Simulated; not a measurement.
## ThSb, one cell by several methods

```
Th Sb
1.0
     0.00000    3.15900    3.15900
     3.15900    0.00000    3.15900
     3.15900    3.15900    0.00000
Th Sb
1 1
Direct
  0.00000 0.00000 0.00000
  0.50000 0.50000 0.50000
```

Atom numbers follow the list: Th1, Sb2.

The cell is COD entry 9008745, as deposited and not checked against the literature; nothing was relaxed.

No spin–orbit coupling, which matters for the heavy atoms here.

Methods: DFT, PBE, PAW with the program's default frozen-core files, scalar-relativistic; DFT, PBE, all-electron LAPW, scalar-relativistic.

For PAW: a Γ-centred 10×10×10 k mesh, Fermi–Dirac smearing of 0.05 eV, cutoff 420 eV, no spin polarisation. LAPW targets a basis error of 0.5 meV/atom. The runs share mesh, smearing and spin set-up. Plane-wave (PAW) pressures include the program's estimate of the Pulay term.

Stress and pressure are positive in compression.

Levels count from the Fermi level.

PAW results:

```csv
quantity,PAW
pressure (GPa),2.08
highest filled level at U (eV),-0.440
lowest empty level at U (eV),1.187
highest filled level at K (eV),-0.440
lowest empty level at K (eV),1.187
highest filled level at Γ (eV),-0.019
```

Question: What does all-electron LAPW give for the same quantities?

Answer: 
```
                      quantity    LAPW
                pressure (GPa)    2.12
highest filled level at U (eV)  -0.440
  lowest empty level at U (eV)   1.192
highest filled level at K (eV)  -0.440
  lowest empty level at K (eV)   1.192
highest filled level at Γ (eV)  -0.021
```

Run times: of two timed runs behind this (inputs of 2 atoms), the shorter needed 13 s of wall time and the longer 26 s, on one thread (processor not recorded). The program was a development build.
